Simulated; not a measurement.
# What DFT gives for Ba3In2Br2O5

```
CELL_PARAMETERS angstrom
0.00000 4.30417 0.00000
4.30417 0.00000 0.00000
2.15209 2.15209 -13.07823
ATOMIC_POSITIONS crystal
Ba 0.50000 0.50000 0.00000
Ba 0.34480 0.34480 0.31040
Ba 0.65520 0.65520 0.68960
In 0.07940 0.07940 0.84120
In 0.92060 0.92060 0.15880
Br 0.20480 0.20480 0.59040
Br 0.79520 0.79520 0.40960
O 0.58960 0.08960 0.82080
O 0.08960 0.58960 0.82080
O 0.41040 0.91040 0.17920
O 0.91040 0.41040 0.17920
O 0.00000 0.00000 0.00000
```

Single point with PBE, no spin polarisation. Cutoff 420 eV, PAW datasets, 6×6×6 Γ-centred k mesh, fermi-dirac filling (width 0.1 eV).

- Forces: The largest is on Ba2 (and as large on other atoms): 0.30 eV/Å, components (0.00, 0.00, 0.30). It makes 51° with the line to a nearest neighbour, O10 at 2.75 Å.
- Electronic structure: The gap is 1.38 eV, indirect (the least direct gap found is 1.94 eV). A semilocal functional usually gives too small a gap.
- Formation energy: -2.11 eV an atom against the elements' usual phases (free molecules for gases, crystals otherwise, with no correction for O₂ or N₂), so it is bound against them; other compounds may still compete. Relaxing would lower it.
- Band edges: Within 0.7 eV of the edges, the states project mainly on O p (91 %) below the gap and on In s (49 %) and O s (17 %) above it.

Origin: a database entry at a rescaled volume.

The run behind this (12 atoms in its input) took 48 s of wall time on one thread (processor not recorded). The program was a development build.
